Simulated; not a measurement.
Here is a calculation.

File input.yaml:

```yaml
crystal:
  lattice:
    - [3.145, -2.25, 0.0]
    - [3.145, 2.25, 0.0]
    - [0.0, 0.0, 8.21]
  atoms:
    - { symbol: Cl, position: [0.37, 0.63, 0.4] }
    - { symbol: Cl, position: [0.13, 0.87, 0.9] }
    - { symbol: Cl, position: [0.63, 0.37, 0.6] }
    - { symbol: Cl, position: [0.87, 0.13, 0.1] }
hamiltonian:
  xc: lda
  pseudopotentials: { kind: paw }
kpoints:
  mp_grid: { grid: [7, 7, 4] }
scf:
  occupations: { method: fermi_dirac, width: 0.05 }
output:
  forces: true
  stress: true
relax:
  f_tol: 0.01
  max_steps: 40
  cell: { stress_tol: 0.05 }
```

Potentials or basis: built-in PAW.

Run with:

```sh
$ dft run input.yaml --threads 2 --pin off --max-ram 5632MiB --backend cpu --events-out ev --progress --plain --runs-dir out
```

Task: Estimate the relaxed cell.

Result: a = 3.608 Å, b = 3.608 Å, c = 7.793 Å, α = 90.00°, β = 90.00°, γ = 61.96°.

Task: Estimate the band gap on the k mesh.

Result: 1.87 eV.

Task: Predict the relaxed volume.

Result: 22.38 Å³/atom.

Task: Estimate the space group after relaxing (to 0.05 Å).

Result: Cmce (No. 64).

Final structure:
```yaml
crystal:
  lattice:
    - [3.09302, -1.85685, 0.00000]
    - [3.09302, 1.85685, 0.00000]
    - [0.00000, 0.00000, 7.79268]
  atoms:
    - { symbol: Cl, position: [0.36235, 0.63765, 0.38651] }
    - { symbol: Cl, position: [0.13765, 0.86235, 0.88651] }
    - { symbol: Cl, position: [0.63765, 0.36235, 0.61349] }
    - { symbol: Cl, position: [0.86235, 0.13765, 0.11349] }
```

Caveat: the volume moved by over 15 %; odd divisions of the mesh miss points on the zone boundary, where band edges often lie, so the gap on the mesh can be too wide; the plane-wave basis is chosen anew once the cell has moved, so the energies of steps on either side of that aren't comparable; the volume moved by -23 % from the deposited cell, more than functionals usually miss; the PAW data sets come from PBE, with cores solved anew for the run's functional, which leaves a small shift of forces and pressure. A k mesh can miss the band edges.

Cost: the LDA cell relaxation behind this (4 atoms in its input) needed 48 s on 2 threads of Intel Xeon at 2.5 GHz (Skylake/Cascade Lake), with a peak memory of 0.42 GiB. The host was shared, so the time is rough. The program was a development build.
